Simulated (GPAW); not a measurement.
The system is TlI.

```xyz
2
Lattice="4.1980 0.0000 0.0000 0.0000 4.1980 0.0000 0.0000 0.0000 4.1980" Properties=species:S:1:pos:R:3 pbc="T T T"
Tl    0.0000    0.0000    0.0000
I     2.0990    2.0990    2.0990
```

```yaml
Program: GPAW 26.7.0
Task: relaxation of cell and atoms
Functional: PBEsol
Dispersion: D3(BJ)+ATM
Potentials_or_basis: PAW data sets generated in the run's folder for this functional
Cutoff: 600 eV
Basis: pw
k_mesh: 6 × 6 × 6
Occupations: fermi-dirac, width 0.05 eV
Spin: no spin polarisation
```

At the start: pressure -2.2 GPa; volume 36.99 Å³/atom.

**Question.** Where does the relaxation end?

**Answer.** Over 5 steps the energy falls by 28.2 meV/atom and the volume is 33.32 Å³/atom (-9.9 %); space group Pm-3m (No. 221, to 0.05 Å).

Step by step:
```tsv
step	energy change (eV)	largest force (eV/Å)	pressure (GPa)	volume (Å³)
1	0.0000	0.0000	-2.19	73.98
2	-0.0105	0.0000	-2.04	73.19
3	-0.0506	0.0000	0.94	64.59
4	-0.0563	0.0000	-0.14	66.98
5	-0.0565	0.0000	-0.01	66.65
```

Final structure:
```
Tl I
1.0
     4.05441    0.00000    0.00000
     0.00000    4.05441    0.00000
     0.00000    0.00000    4.05441
Tl I
1 1
Cartesian
  0.0000 0.0000 0.0000
  2.0272 2.0272 2.0272
```

Caveat: the real-space grid changes only in steps as the cell moves.

Cost: the GPAW run behind this (2 atoms in its input) took 76 s on one thread of Arm Neoverse V1. The host was shared with other jobs.
